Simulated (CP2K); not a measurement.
Runs of CP2K 2026.2 on PbO (Litharge). The structure is tetragonal, space group P4/nmm (No. 129). Conventional cell: a = 3.990 Å, b = 3.990 Å, c = 5.010 Å, α = 90.00°, β = 90.00°, γ = 90.00°. Around Pb (site symmetry 4mm) lie 4 O at 2.33 Å. O (site symmetry -4m2) is surrounded by 4 Pb at 2.33 Å. 

```csv
level,gap on the mesh (eV),pressure (GPa),largest force (eV/Å)
LDA,1.12,2.8,0.20
revPBE,(a),5.7,0.24
HLE16,1.89,(b),1.84
PBEsol,1.11,3.5,0.26
OLYP,1.36,5.4,0.06
```

Alike in all rows: task band structure; potentials or basis POTENTIAL_UZH Pb GTH-PBE-q4, O GTH-PBE-q6; TZVP-MOLOPT-PBE-GTH basis; no spin polarisation; cell as given; k mesh 7 × 7 × 6; smearing fermi-dirac 0.05 eV.

Task: Estimate the missing entries.

Result: (a) 1.23; (b) -5.6.

Caveats: the potentials were made for another functional, which shifts forces and pressure; spin-orbit coupling is left out, which as a rule narrows the gap of such compounds by several tenths of an eV; the mesh misses the band edges, which the band path finds closer together; the basis of atomic orbitals isn't converged, which shifts pressures, moduli and gaps; the potentials were made for a functional far from this one (some runs).

A k mesh can miss the band edges, and the runs leave out spin-orbit coupling on Pb.

Runs at the PBE level aren't shown here.

Wall-clock times with 4 atoms in the input: LDA band structure, 11 s; revPBE band structure, 13 s; OLYP band structure, 13 s; PBEsol band structure, 14 s; HLE16 band structure, 16 s. They ran on one thread of AMD EPYC 9R45 (Zen 5). Launch command: `OMP_NUM_THREADS=1 cp2k.psmp -i pbo_bands.inp -o pbo_bands.out`. Each time covers all that its run computed. The hosts were shared with other jobs, which can slow a run.
